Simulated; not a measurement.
Yb:

```
CELL_PARAMETERS angstrom
3.87990 0.00000 0.00000
-1.93995 3.36009 0.00000
0.00000 0.00000 6.38590
ATOMIC_POSITIONS crystal
Yb 0.66667 0.33333 0.75000
Yb 0.33333 0.66667 0.25000
```

This isn't the form of Yb at room conditions, which is fcc.

- Program: an electronic-structure code
- Task: relaxation of cell and atoms
- Functional: PBEsol
- Dispersion: D3(BJ)-ATM
- Potentials or basis: built-in PAW
- Cutoff: 420 eV (not typed: the program's choice for these potentials)
- k mesh: 8 × 8 × 4
- Occupations: fermi-dirac, width 0.05 eV
- Spin: collinear spin, ferromagnetic start
- Starting moments: [1.0, 1.0] μB

At the start: volume 41.63 Å³/atom.

**Question.** Where does the relaxation end?

**Answer.** It ends after 9 steps and the volume is 29.46 Å³/atom (-29.2 %); space group P6_3/mmc (No. 194, to 0.05 Å); moment 0.00 μB per cell.

Step by step:
```tsv
step	energy change (eV)	largest force (eV/Å)	volume (Å³)
1	0.0000	0.0000	83.25
2	-0.2516	0.0000	73.47
3	-0.4207	0.0000	63.68
4	-0.4443	0.0000	57.64
5	-0.4464	0.0000	59.27
6	-0.4465	0.0000	59.14
7	-0.4439	0.0000	59.14
8	-0.4441	0.0000	58.91
9	-0.4440	0.0000	58.91
```

Final structure:
```
Yb
1.0
     3.46229    0.00000    0.00000
    -1.73115    2.99843    0.00000
     0.00000    0.00000    5.67456
Yb
2
Cartesian
  1.7311 0.9995 4.2559
  0.0000 1.9990 1.4186
```

Caveat: the electronic state changed during the relaxation; the volume moved by over 15 %; the plane-wave basis is chosen anew once the cell has moved, so the energies of steps on either side of that aren't comparable; pairwise dispersion overbinds metals, which lowers pressure and volume; the PAW data sets come from PBE, with cores solved anew for the run's functional, which leaves a small shift of forces and pressure; the starting moments weren't kept.

Run time: the run behind this (2 atoms in its input) took 3.3 min (wall time) on 2 threads of Intel Xeon at 2.5 GHz (Skylake/Cascade Lake), with a peak memory of 0.47 GiB. Command: `dft run input.yaml --threads 2 --pin off --max-ram 5632MiB --backend cpu --events-out ev --progress --plain --runs-dir out`. The host was shared, so the time is rough. The program was a development build.
